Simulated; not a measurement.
**GaBO3: relaxing cell and atoms**

Aim: in GaBO3, a database structure at a slightly changed volume, relax cell and atoms, then read levels, charges and fields where it ends.

All numbers below are computed with an electronic-structure code (DFT, r2SCAN, no spin polarisation, plane waves, PAW).

## 1. The cell

The structure is trigonal, space group R-3c (No. 167). Conventional cell: a = 4.581 Å, b = 4.581 Å, c = 14.223 Å, α = 90.00°, β = 90.00°, γ = 120.00°. Ga (site symmetry -3) has 6 O at 1.99 Å as nearest neighbours. Around B (site symmetry 32) lie 3 O at 1.38 Å. O (site symmetry 2) has 1 B at 1.38 Å and 2 Ga at 1.99 Å as nearest neighbours.

The coordinates stand in the input below.

The first density is read from a saved solution for the starting cell.

## 2. The walk to rest

input.yaml

```yaml
crystal:
  lattice:
    - [2.290524, 3.967299, 0.0]
    - [-2.290524, 3.967299, 0.0]
    - [0.0, -2.644866, 4.741148]
  atoms:
    - { symbol: Ga, position: [0.0, 0.0, 0.0] }
    - { symbol: Ga, position: [0.5, 0.5, 0.5] }
    - { symbol: B, position: [0.25, 0.25, 0.75] }
    - { symbol: B, position: [0.75, 0.75, 0.25] }
    - { symbol: O, position: [0.55201, 0.25, 0.75] }
    - { symbol: O, position: [0.94799, 0.55201, 0.75] }
    - { symbol: O, position: [0.25, 0.94799, 0.75] }
    - { symbol: O, position: [0.44799, 0.75, 0.25] }
    - { symbol: O, position: [0.05201, 0.44799, 0.25] }
    - { symbol: O, position: [0.75, 0.05201, 0.25] }
  symmetry: { tolerance: 0.0003 }
kpoints:
  mp_grid: { grid: [5, 5, 5], shift: [0, 0, 0] }
magnetization:
  spin_polarized: false
scf:
  occupations: { method: fermi_dirac, width: 0.0104 }
  lower_state_search: "off"
hamiltonian:
  pseudopotentials: { kind: paw }
  xc: r2scan
basis:
  ecutwfc: 500
  fft_grid_basis: typed
relax:
  max_steps: 80
  cell: { p_target: 0.0 }
  f_tol: 0.03
output:
  forces: true
  stress: true
  eigenvalues: true
  bader: true
  populations: true
  elf: true
  write_potential: true
  volumetric_format: npy
  dos:
    e_range: [-12, 8]
    de: 0.05
    projected: { site_lists: { B: [B], Ga: [Ga], O: [O] } }
checkpoint:
  read: saved_state
```

Started as:

```
dft run input.yaml --threads 2 --pin off --max-ram 2560MiB --backend cpu --events-out ev --progress --plain --runs-dir out
```

What does the calculation give? Wanted: moves; energy gained; largest move; cell; volume; pressure at the end; gap; Bader charges.

The runs gave:

| quantity | value |
| --- | --- |
| moves | 3 |
| energy gained | 0.8 meV/atom |
| largest move | 0.00 Å |
| space group (0.01 Å), before / after | R-3c / R-3c |
| cell | a = 4.572 Å, b = 4.572 Å, c = 5.419 Å, α = 114.96°, β = 114.96°, γ = 60.00° |
| volume | 8.57 Å³/atom (-0.6 %) |
| pressure at the end | 0.01 GPa |
| formation energy (elements from separate runs) | -2.34 eV/atom |
| gap (mesh) | 5.03 eV, direct |
| Bader charges | Ga +2.07, B +2.43, O -1.50 e |

**Reading.** The volume shrank by 0.6 %, and the atoms end where they began within the cell. The run held to 12 symmetry operations, so a lower structure without them is not ruled out. The levels show a gap of 5.03 eV, direct at the points sampled; within 0.7 eV of the edges the states project mainly on O p (96 %) below and Ga s (49 %) and O s (26 %) above. A semilocal functional usually gives too small a gap. Against the elements' reference phases (alpha-Ga (Cmce), alpha-rhombohedral (B12), O2 molecule; separate runs with the same functional) the formation energy is -2.34 eV per atom, so it is bound against them, though other compounds may compete. By Bader's partition B gives up most (+2.43 e) and O takes most (-1.50 e).

Time and hardware: the run behind this (10 atoms in its input) took 78 s of wall time on 2 threads (processor not recorded). The program was a development build.
